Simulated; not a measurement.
# MgZnO$_{2}$: stationary points along a deformation path

Level of theory: DFT PBEsol, scalar-relativistic, plane waves, PAW. Settings: plane waves to 420 eV, k-mesh 12×12×12 (Γ-centred), Gaussian smearing 0.05 eV. No spin polarisation. Energies are free energies at this smearing, counted from the undisturbed cell; pressure is positive in compression.

The undisturbed cell (as given, not relaxed at this level; it stands at -6.5 GPa, and it needn't be the usual structure):

```
Mg Zn O
1.0
     1.52181    0.87862    4.94647
    -1.52181    0.87862    4.94647
     0.00000   -1.75724    4.94647
Mg Zn O
1 1 2
Direct
  0.00000 0.00000 0.00000
  0.50000 0.50000 0.50000
  0.25291 0.25291 0.25291
  0.74709 0.74709 0.74709
```

At fixed volume and fractional coordinates, lengths along (0.000, 0.000, 1.000) are scaled against those across it; ρ is that ratio over its starting value. V = 9.921 Å³/atom. Δσ is the stress along the axis less the mean stress across it (compression positive).

| ρ | ΔE (meV/atom) | Δσ (GPa) | space group |
| --- | --- | --- | --- |
| 0.800 | 172.8 | 32.70 | R-3m |
| 0.850 | 97.7 | 26.89 | R-3m |
| 0.920 | 27.2 | 15.59 | R-3m |
| 0.960 | 6.4 | 7.91 | R-3m |
| 1.000 | 0.0 | -0.45 | R-3m |
| 1.050 | 12.0 | -11.67 | R-3m |
| 1.100 | 45.7 | -23.59 | R-3m |
| 1.200 | 174.8 | -48.97 | R-3m |
| 1.300 | 379.6 | -75.34 | R-3m |

**Question.** How does the stress give the slope of the energy, and where is the energy stationary?

**Answer.** Along the path d ln(length) is 2/3 d ln ρ on the axis and −1/3 d ln ρ across it, so dE/d ln ρ = −(2/3) V Δσ: the energy falls with ρ where Δσ is positive. Δσ vanishes or changes sign between ρ = 0.960 and 1.000, a minimum (near 1.00 by linear interpolation). Pairs of stationary points between two samples would go unseen, and could change a minimum read from distant neighbours into a maximum.

**Question.** Integrate that slope from ρ = 1 to 0.850 by the trapezoid rule.

**Answer.** With V/N in Å³ and 1 eV/Å³ = 160.2 GPa the slopes at ρ = 1.000, 0.960, 0.920, 0.850 are 19, -326, -643, -1110 meV/atom per unit of ln ρ. The steps add 6.3 + 20.6 + 69.4 = 96.3 meV/atom, against 97.7 from the energies; the trapezoid rule misses the curvature of the slope within each step.

Forces appear on the atoms along this scan, and letting them relax would lower the energy and soften the response.

Time and hardware: 9 of the runs behind this (PBEsol single point; inputs of 4 atoms) needed 8.6 to 9.8 s of wall time each (median 8.9 s), on one thread (processor not recorded). Launch command: `dft run input.yaml --threads 1 --pin off --max-ram 1228MiB --backend cpu --events-out ev --progress --plain --runs-dir out`. The program was a development build.
